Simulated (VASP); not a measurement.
# K2Te (Fm-3m) in VASP: notebook

Runs on K2Te. Level: PBE. Tasks: single point, relaxation of cell and atoms.

All numbers are computed with VASP 6.6.1; they aren't measurements. Logs are shortened: lines on timing, memory, paths and dates and some standing lists are left out, and cuts for length are marked.

### 1 The undisturbed crystal

The structure is cubic, space group Fm-3m (No. 225). Conventional cell: a = 8.231 Å, b = 8.231 Å, c = 8.231 Å, α = 90.00°, β = 90.00°, γ = 90.00°. K (site symmetry -43m) has 4 Te at 3.56 Å as nearest neighbours. Around Te (site symmetry m-3m) lie 8 K at 3.56 Å.

The cell comes from a database or a generator and needn't be the stable form of this composition.

### 2 Single point, PBE (Te -> Se on all its sites, cell and atoms relaxed)

The input, INCAR:

```
PREC = Accurate ; ENCUT = 520
EDIFF = 1E-7 ; ISMEAR = 0
SIGMA = 0.02 ; LREAL = False
LASPH = True ; NELM = 100
ALGO = Fast ; ISIF = 2
LWAVE = False ; LCHARG = True
GGA = PE ; LELF = True
LVHAR = True ; NBANDS = 19
```

The input, KPOINTS:

```
regular mesh
0
Gamma
  6 6 6
```

The input, POSCAR:

```
K2Se
1.0
    0.0000000000      3.8735147812      3.8735147812
    3.8735147812      0.0000000000      3.8735147812
    3.8735147812      3.8735147812      0.0000000000
K Se
2 1
Direct
    0.7500000000      0.7500000000      0.7500000000
    0.2500000000      0.2500000000      0.2500000000
    0.0000000000      0.0000000000      0.0000000000
```

Potentials or basis: VASP PAW PBE potentials, release 64 (K_sv, Se).

Run with:

```sh
> cat potpaw_PBE.64/K_sv/POTCAR potpaw_PBE.64/Se/POTCAR > POTCAR
> mpirun -np 1 vasp_std > vasp.out
```

OUTCAR:

```text
PREC = Accurate
   ENCUT = 520
   EDIFF = 1E-7
   ISMEAR = 0
   LREAL = False
   LASPH = True
   NELM = 100
   ISIF = 2
   GGA = PE

 ion  position               nearest neighbor table
   1  0.750  0.750  0.750-
   2  0.250  0.250  0.250-
   3  0.000  0.000  0.000-

  LATTYP: Found a face centered cubic cell.
 ALAT       =     7.7470295624

  Lattice vectors:

 A1 = (   0.0000000000,   3.8735147812,   3.8735147812)
 A2 = (   3.8735147812,   0.0000000000,   3.8735147812)
 A3 = (   3.8735147812,   3.8735147812,   0.0000000000)

Analysis of symmetry for initial positions (statically):
=====================================================================
 Subroutine PRICEL returns:
 Original cell was already a primitive cell.

 Routine SETGRP: Setting up the symmetry group for a
 face centered cubic supercell.

 Subroutine GETGRP returns: Found 48 space group operations
 (whereof 48 operations were pure point group operations)
 out of a pool of 48 trial point group operations.

The static configuration has the point symmetry O_h .

Analysis of symmetry for dynamics (positions and initial velocities):
=====================================================================
 Subroutine PRICEL returns:
 Original cell was already a primitive cell.

 Routine SETGRP: Setting up the symmetry group for a
 face centered cubic supercell.

 Subroutine GETGRP returns: Found 48 space group operations
 (whereof 48 operations were pure point group operations)
 out of a pool of 48 trial point group operations.

The dynamic configuration has the point symmetry O_h .

 Subroutine INISYM returns: Found 48 space group operations
 (whereof 48 operations are pure point group operations),
 and found     1 'primitive' translations

----------------------------------------------------------------------------------------

                                     Primitive cell

  volume of cell :     116.2373

  direct lattice vectors                    reciprocal lattice vectors
     0.000000000  3.873514781  3.873514781    -0.129081733  0.129081733  0.129081733
     3.873514781  0.000000000  3.873514781     0.129081733 -0.129081733  0.129081733
     3.873514781  3.873514781  0.000000000     0.129081733  0.129081733 -0.129081733

  length of vectors
     5.477977138  5.477977138  5.477977138     0.223576120  0.223576120  0.223576120

  position of ions in fractional coordinates (direct lattice)
     0.750000000  0.750000000  0.750000000
     0.250000000  0.250000000  0.250000000
     0.000000000  0.000000000  0.000000000

  ion indices of the primitive-cell ions
   primitive index   ion index
                 1           1
                 2           2
                 3           3

----------------------------------------------------------------------------------------

 KPOINTS: regular mesh

Automatic generation of k-mesh.
 Grid dimensions read from file:
 generate k-points for:    6    6    6

 Generating k-lattice:

  Cartesian coordinates                     Fractional coordinates (reciprocal lattice)
    -0.021513622  0.021513622  0.021513622     0.166666667  0.000000000  0.000000000
     0.021513622 -0.021513622  0.021513622     0.000000000  0.166666667  0.000000000
     0.021513622  0.021513622 -0.021513622     0.000000000  0.000000000  0.166666667

  Length of vectors
     0.037262687  0.037262687  0.037262687

  Shift w.r.t. Gamma in fractional coordinates (k-lattice)
     0.000000000  0.000000000  0.000000000

 Subroutine IBZKPT returns following result:
 ===========================================

 Found     16 irreducible k-points:

 Following reciprocal coordinates:
            Coordinates               Weight
  0.000000  0.000000  0.000000      1.000000
  0.166667  0.000000  0.000000      8.000000
  0.333333  0.000000  0.000000      8.000000
  0.500000  0.000000  0.000000      4.000000
  0.166667  0.166667  0.000000      6.000000
  0.333333  0.166667  0.000000     24.000000
[... 8 lines left out ...]
 -0.333333  0.333333  0.166667     24.000000
 -0.333333  0.500000  0.166667     12.000000
   k-points           NKPTS =     16   k-points in BZ     NKDIM =     16   number of bands    NBANDS=     19
   number of dos      NEDOS =    301   number of ions     NIONS =      3
   total plane-waves  NPLWV =  74088
   dimension x,y,z NGX =    42 NGY =   42 NGZ =   42
   dimension x,y,z NGXF=    84 NGYF=   84 NGZF=   84
   ions per type =               2   1
   NGX,Y,Z   is equivalent  to a cutoff of  12.75, 12.75, 12.75 a.u.
   NGXF,Y,Z  is equivalent  to a cutoff of  25.49, 25.49, 25.49 a.u.
 SYSTEM =  unknown system
   PREC   = accura    normal or accurate (medium, high low for compatibility)
   ISTART =      0    job   : 0-new  1-cont  2-samecut
   ICHARG =      2    charge: 1-file 2-atom 10-const
   ISPIN  =      1    spin polarized calculation?
   LNONCOLLINEAR =      F non collinear calculations
   LSORBIT =      F    spin-orbit coupling
   LASPH  =      T    aspherical Exc in radial PAW
   ENCUT  =  520.0 eV  38.22 Ry    6.18 a.u.  10.19 10.19 10.19*2*pi/ulx,y,z
   NELM   =    100;   NELMIN=  2; NELMDL= -5     # of ELM steps
   EDIFF  = 0.1E-06   stopping-criterion for ELM
   LREAL  =      F    real-space projection
   EDIFFG = 0.1E-05   stopping-criterion for IOM
   NSW    =      0    number of steps for IOM
   IBRION =     -1    ionic relax: 0-MD 1-quasi-New 2-CG
   NFREE  =      0    steps in history (QN), initial steepest desc. (CG)
   ISIF   =      2    stress and relaxation
   ISYM   =      2    0-nonsym 1-usesym 2-fastsym
   POTIM  = 0.5000    time-step for ionic-motion
   TEBEG  =    0.0;   TEEND  =   0.0 temperature during run
   PSTRESS=    0.0 pullay stress
   NELECT =      24.0000    total number of electrons
   NUPDOWN=      -1.0000    fix difference up-down
   EMIN   =  10.00;   EMAX   =-10.00  energy-range for DOS
   EFERMI =   0.00;   METHOD = LEGACY
   ISMEAR =     0;   SIGMA  =   0.02  broadening in eV -4-tet -1-fermi 0-gaus
   EFERMI_NEDOS =   21; number of points for ismear=-14 and -15
   IALGO  =     68    algorithm
   IMIX   =      4    mixing-type and parameters
     AMIX     =   0.40;   BMIX     =  1.00
     AMIX_MAG =   1.60;   BMIX_MAG =  1.00
  volume/ion in A,a.u.               =      38.75       261.47
  Fermi-wavevector in a.u.,A,eV,Ry     =   0.967602  1.828502 12.738500  0.936253
  Thomas-Fermi vector in A             =   2.097501
   LORBIT       =      0    0 simple, 1 ext, 2 COOP (PROOUT), +10 PAW based schemes
   GGA     = PE    functional components
   LHFCALC =     F    Hartree Fock is set to
   AEXX    =    0.0000 exact exchange contribution
   IVDW    =     0    specifies the selected vdW correction
   LEPSILON=     F    determine dielectric tensor
   LRPA    =     F    only Hartree local field effects (RPA)
 non-spin polarized calculation
 RMM-DIIS sequential band-by-band and
 Gauss-broadening in eV      SIGMA  =   0.02
  energy-cutoff  :      520.00
  volume of cell :      116.24
 maximum number of plane-waves:      3143
 NGX is ok and might be reduce to    42
   NGX = 21   NGY = 21   NGZ = 21

 number of electron      23.9999996 magnetization

 Free energy of the ion-electron system (eV)
  ---------------------------------------------------
  ext. energy  EPLUGINS =         0.00000000
  ---------------------------------------------------
  free energy    TOTEN  =        -8.91747498 eV

  energy without entropy =       -8.91747498  energy(sigma->0) =       -8.91747498

 E-fermi :  -0.5341     XC(G=0):  -7.0464

 val. band max:       -0.7188897881   @ k =   0.5000   0.5000   0.0000
 cond. band min:       1.3723230276   @ k =   0.0000   0.0000   0.0000
 fundamental gap:      2.0912128157
 Fermi energy:        -0.5341016550

 k-point     1 :       0.0000    0.0000    0.0000
  band No.  band energies     occupation
      1     -30.1146      2.00000
      2     -30.0660      2.00000
      3     -13.6823      2.00000
      4     -13.6823      2.00000
      5     -13.6823      2.00000
      6     -13.5181      2.00000
[... 11 lines left out ...]
     18       6.5376      0.00000
     19       6.8998      0.00000

 k-point     2 :       0.1667    0.0000    0.0000
  band No.  band energies     occupation
      1     -30.1112      2.00000
      2     -30.0692      2.00000
      3     -13.6777      2.00000
      4     -13.6725      2.00000
      5     -13.6725      2.00000
      6     -13.5467      2.00000
[... 11 lines left out ...]
     18       6.6484      0.00000
     19       6.7411      0.00000

 k-point     3 :       0.3333    0.0000    0.0000
  band No.  band energies     occupation
      1     -30.1020      2.00000
      2     -30.0778      2.00000
      3     -13.6725      2.00000
      4     -13.6449      2.00000
      5     -13.6449      2.00000
      6     -13.5976      2.00000
[... 11 lines left out ...]
     18       6.5206      0.00000
     19       6.5232      0.00000

 k-point     4 :       0.5000    0.0000    0.0000
  band No.  band energies     occupation
      1     -30.0898      2.00000
      2     -30.0898      2.00000
      3     -13.6755      2.00000
      4     -13.6163      2.00000
      5     -13.6085      2.00000
      6     -13.6085      2.00000
[... 11 lines left out ...]
     18       6.5487      0.00000
     19       6.6210      0.00000

 k-point     5 :       0.1667    0.1667    0.0000
  band No.  band energies     occupation
      1     -30.1103      2.00000
      2     -30.0699      2.00000
      3     -13.6925      2.00000
      4     -13.6925      2.00000
      5     -13.6308      2.00000
      6     -13.5986      2.00000
[... 11 lines left out ...]
     18       6.4640      0.00000
     19       6.4811      0.00000
[... 158 lines left out ...]
      2     -30.0815      2.00000
      3     -13.8228      2.00000
      4     -13.7229      2.00000
      5     -13.7229      2.00000
      6     -13.4931      2.00000
[... 11 lines left out ...]
     18       6.4184      0.00000
     19       6.4184      0.00000

 k-point    14 :       0.5000    0.3333    0.1667
  band No.  band energies     occupation
      1     -30.0978      2.00000
      2     -30.0816      2.00000
      3     -13.7569      2.00000
      4     -13.7092      2.00000
      5     -13.6580      2.00000
      6     -13.5616      2.00000
[... 11 lines left out ...]
     18       6.4157      0.00000
     19       6.9267      0.00000

 k-point    15 :      -0.3333    0.3333    0.1667
  band No.  band energies     occupation
      1     -30.0896      2.00000
      2     -30.0896      2.00000
      3     -13.7837      2.00000
      4     -13.7219      2.00000
      5     -13.6119      2.00000
      6     -13.6101      2.00000
[... 11 lines left out ...]
     18       6.2165      0.00000
     19       6.8452      0.00000

 k-point    16 :      -0.3333    0.5000    0.1667
  band No.  band energies     occupation
      1     -30.0936      2.00000
      2     -30.0855      2.00000
      3     -13.8113      2.00000
      4     -13.7350      2.00000
      5     -13.6668      2.00000
      6     -13.5519      2.00000
[... 11 lines left out ...]
     18       6.3821      0.00000
     19       6.4764      0.00000

------------------------ aborting loop because EDIFF is reached ----------------------------------------

  FORCE on cell =-STRESS in cart. coord.  units (eV):
  Direction    XX          YY          ZZ          XY          YZ          ZX
  --------------------------------------------------------------------------------------
  -------------------------------------------------------------------------------------
  Total        0.0220498      0.0220498      0.0220498     -0.0000000     -0.0000000      0.0000000
  in kB        0.3039270      0.3039270      0.3039270     -0.0000000     -0.0000000      0.0000000
  external PRESSURE =       0.3039270 kB  Pullay stress =       0.0000000 kB

 VOLUME and BASIS-vectors are now :
 -----------------------------------------------------------------------------
  energy-cutoff  :      520.00
  volume of cell :      116.24
      direct lattice vectors                 reciprocal lattice vectors
     0.000000000  3.873514781  3.873514781    -0.129081733  0.129081733  0.129081733
     3.873514781  0.000000000  3.873514781     0.129081733 -0.129081733  0.129081733
     3.873514781  3.873514781  0.000000000     0.129081733  0.129081733 -0.129081733

 POSITION                                       TOTAL-FORCE (eV/Angst)
 -----------------------------------------------------------------------------------
      5.81027      5.81027      5.81027        -0.000000     -0.000000     -0.000000
      1.93676      1.93676      1.93676         0.000000      0.000000      0.000000
      0.00000      0.00000      0.00000         0.000000     -0.000000      0.000000
 -----------------------------------------------------------------------------------
    total drift:                               -0.000000     -0.000000     -0.000000

  FREE ENERGIE OF THE ION-ELECTRON SYSTEM (eV)
  ---------------------------------------------------
  free  energy   TOTEN  =        -8.9174749772 eV

  energy  without entropy=       -8.9174749772  energy(sigma->0) =       -8.91747498
```

Wall time 38 s (1 thread of Intel Xeon 6975P-C (Granite Rapids), shared host); peak memory 0.25 GiB.

What came out:

```yaml
Free_energy: -8.9175 eV
Pressure: 0.0 GPa
Band_gap_on_the_k_mesh: 2.09 eV, indirect (least direct gap 2.20 eV)
```

A k mesh can miss the band edges.

(Part 1 of 2 ends here.)
